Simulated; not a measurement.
Point defect: I on a F site in SiF$_{4}$

Level of theory: DFT PBE, scalar-relativistic, plane waves, PAW. Run with 420 eV cutoff, 2×2×2 k-mesh, shifted by half a step, Gaussian smearing of 0.01 eV, collinear spin in charge +1, -1 alone.

Host crystal, relaxed:

```xyz
5
Lattice="-2.8942 2.8942 2.8942 2.8942 -2.8942 2.8942 2.8942 2.8942 -2.8942" Properties=species:S:1:pos:R:3 pbc="T T T"
Si    0.0000    0.0000    0.0000
F     1.9837   -1.9837    1.9837
F     0.9105    0.9105    0.9105
F     1.9837    1.9837   -1.9837
F    -1.9837    1.9837    1.9837
```

Supercell of 40 atoms, rows in host cell vectors: 0 0 -2; 2 2 2; 0 -2 0. Atoms relax at the host's cell, keeping the symmetry that the supercell leaves at the site. The cell is small, so energies carry finite-size errors of tenths of an eV. The host's Kohn–Sham gap is 7.82 eV.

Spin-orbit coupling is left out, which matters for the bands and energies of heavy elements. Starting moments were lost in some runs.

Defect: I on a F site, charge 0.

Command:

```bash
dft run input.yaml --threads 4 --pin off --max-ram 6144MiB --backend cpu --events-out ev --progress --plain --runs-dir out
```

The input:

```yaml
crystal:
  lattice:
    - [-5.7884259794, -5.7884259794, 5.7884259794]
    - [5.7884259794, 5.7884259794, 5.7884259794]
    - [-5.7884259794, 5.7884259794, -5.7884259794]
  atoms:
    - { symbol: Si, position: [0.5, 0.0, 0.5] }
    - { symbol: Si, position: [0.0, 0.0, 0.5] }
    - { symbol: Si, position: [0.5, 0.0, 0.0] }
    - { symbol: Si, position: [0.0, 0.0, 0.0] }
    - { symbol: Si, position: [0.5, 0.5, 0.5] }
    - { symbol: Si, position: [0.0, 0.5, 0.5] }
    - { symbol: Si, position: [0.5, 0.5, 0.0] }
    - { symbol: Si, position: [0.0, 0.5, 0.0] }
    - { symbol: I, position: [0.5, 0.0, 0.1573014534] }
    - { symbol: F, position: [0.0, 0.0, 0.1573014534] }
    - { symbol: F, position: [0.5, 0.0, 0.6573014534] }
    - { symbol: F, position: [0.0, 0.0, 0.6573014534] }
    - { symbol: F, position: [0.5, 0.5, 0.1573014534] }
    - { symbol: F, position: [0.0, 0.5, 0.1573014534] }
    - { symbol: F, position: [0.5, 0.5, 0.6573014534] }
    - { symbol: F, position: [0.0, 0.5, 0.6573014534] }
    - { symbol: F, position: [0.5, 0.1573014534, 0.5] }
    - { symbol: F, position: [0.0, 0.1573014534, 0.5] }
    - { symbol: F, position: [0.5, 0.1573014534, 0.0] }
    - { symbol: F, position: [0.0, 0.1573014534, 0.0] }
    - { symbol: F, position: [0.5, 0.6573014534, 0.5] }
    - { symbol: F, position: [0.0, 0.6573014534, 0.5] }
    - { symbol: F, position: [0.5, 0.6573014534, 0.0] }
    - { symbol: F, position: [0.0, 0.6573014534, 0.0] }
    - { symbol: F, position: [0.1573014534, 0.0, 0.5] }
    - { symbol: F, position: [0.6573014534, 0.0, 0.5] }
    - { symbol: F, position: [0.1573014534, 0.0, 0.0] }
    - { symbol: F, position: [0.6573014534, 0.0, 0.0] }
    - { symbol: F, position: [0.1573014534, 0.5, 0.5] }
    - { symbol: F, position: [0.6573014534, 0.5, 0.5] }
    - { symbol: F, position: [0.1573014534, 0.5, 0.0] }
    - { symbol: F, position: [0.6573014534, 0.5, 0.0] }
    - { symbol: F, position: [0.8426985466, 0.3426985466, 0.8426985466] }
    - { symbol: F, position: [0.3426985466, 0.3426985466, 0.8426985466] }
    - { symbol: F, position: [0.8426985466, 0.3426985466, 0.3426985466] }
    - { symbol: F, position: [0.3426985466, 0.3426985466, 0.3426985466] }
    - { symbol: F, position: [0.8426985466, 0.8426985466, 0.8426985466] }
    - { symbol: F, position: [0.3426985466, 0.8426985466, 0.8426985466] }
    - { symbol: F, position: [0.8426985466, 0.8426985466, 0.3426985466] }
    - { symbol: F, position: [0.3426985466, 0.8426985466, 0.3426985466] }
  host:
    lattice:
      - [-2.8942129897, 2.8942129897, 2.8942129897]
      - [2.8942129897, -2.8942129897, 2.8942129897]
      - [2.8942129897, 2.8942129897, -2.8942129897]
    atoms:
      - { symbol: Si, position: [0.0, 0.0, 0.0] }
      - { symbol: F, position: [0.0, 0.6853970932, 0.0] }
      - { symbol: F, position: [0.3146029068, 0.3146029068, 0.3146029068] }
      - { symbol: F, position: [0.0, 0.0, 0.6853970932] }
      - { symbol: F, position: [0.6853970932, 0.0, 0.0] }
basis:
  ecutwfc: 420
  xc_grid: 2
kpoints:
  mp_grid: { grid: [2, 2, 2], shift: [0.5, 0.5, 0.5] }
hamiltonian:
  xc: pbe
scf:
  occupations: { method: gaussian, width: 0.01 }
output:
  forces: true
  stress: false
  eigenvalues: true
  charged_corrections:
    defect_position: [0.5, 0.0, 0.15730145]
    epsilon: [[2.0026, 0.0, 0.0], [0.0, 2.0026, 0.0], [0.0, 0.0, 2.0026]]
  write_density: true
  write_potential: true
  elf: true
  volumetric_format: npy
relax:
  adjacent_minimum: "off"
  f_tol: 0.025
  max_steps: 45
```

From the output:

```
Warning: RAYON_NUM_THREADS=4 ignored (pool sized by the plan → 4); use --threads N
Crystal: 40 atoms, lattice volume = 775.785 Å³
Basis set: ecut = 420 eV, 15299 PW (Γ), exchange–correlation on 144×144×144 points (8 copies of the dense FFT grid, shifted against one another)
Bands: 173, of which v1, the nominal top of the filled ones, is band 133 counted from 1 (132 counted from 0)
Symmetry: 6 space group operations
Space group: R3m (ITA 160), of the structure as read, at distance tolerance 9.2e-5 Å
k-points: 2 of 8 (time reversal used)
relax step   1: F+E_penalty+E_count = -37678.81124264 eV  Δ(F+E_penalty+E_count) = +0.000e0 eV  max|allowed force component| = 3.846e1 eV/Å  Δτ_max = 0.0000 Å
relax step   2: F+E_penalty+E_count = -37690.86581779 eV  Δ(F+E_penalty+E_count) = -1.205e1 eV  max|allowed force component| = 1.091e1 eV/Å  Δτ_max = 0.1948 Å
relax step   3: F+E_penalty+E_count = -37693.96406213 eV  Δ(F+E_penalty+E_count) = -3.098e0 eV  max|allowed force component| = 3.231e0 eV/Å  Δτ_max = 0.1941 Å
relax step   4: F+E_penalty+E_count = -37694.67581203 eV  Δ(F+E_penalty+E_count) = -7.117e-1 eV  max|allowed force component| = 1.222e0 eV/Å  Δτ_max = 0.1906 Å
relax step   5: F+E_penalty+E_count = -37694.46680676 eV  Δ(F+E_penalty+E_count) = +2.090e-1 eV  max|allowed force component| = 1.664e0 eV/Å  Δτ_max = 0.2000 Å
relax step   6: F+E_penalty+E_count = -37694.78253462 eV  Δ(F+E_penalty+E_count) = -1.067e-1 eV  max|allowed force component| = 2.129e-1 eV/Å  Δτ_max = 0.0977 Å
relax step   7: F+E_penalty+E_count = -37694.79959055 eV  Δ(F+E_penalty+E_count) = -1.706e-2 eV  max|allowed force component| = 4.243e-2 eV/Å  Δτ_max = 0.0973 Å
relax step   8: F+E_penalty+E_count = -37694.80516959 eV  Δ(F+E_penalty+E_count) = -5.579e-3 eV  max|allowed force component| = 1.637e-2 eV/Å  Δτ_max = 0.0607 Å
relax step   9: F+E_penalty+E_count = -37694.80959358 eV  Δ(F+E_penalty+E_count) = -4.424e-3 eV  max|allowed force component| = 3.431e-2 eV/Å  Δτ_max = 0.1331 Å
relax step  10: F+E_penalty+E_count = -37694.80981975 eV  Δ(F+E_penalty+E_count) = -2.262e-4 eV  max|allowed force component| = 1.099e-2 eV/Å  Δτ_max = 0.0133 Å
SCF converged after 7 iterations
Free energy (F): -37694.809820 eV
E sigma→0 (E₀):  -37694.809820 eV
Fermi energy:    1.631122 eV
```

The relaxation gained 16.00 eV in 10 steps. It took 2.1 min on 4 threads of Intel(R) Xeon(R) Platinum 8488C (Sapphire Rapids) (shared host), peak memory 1.7 GiB.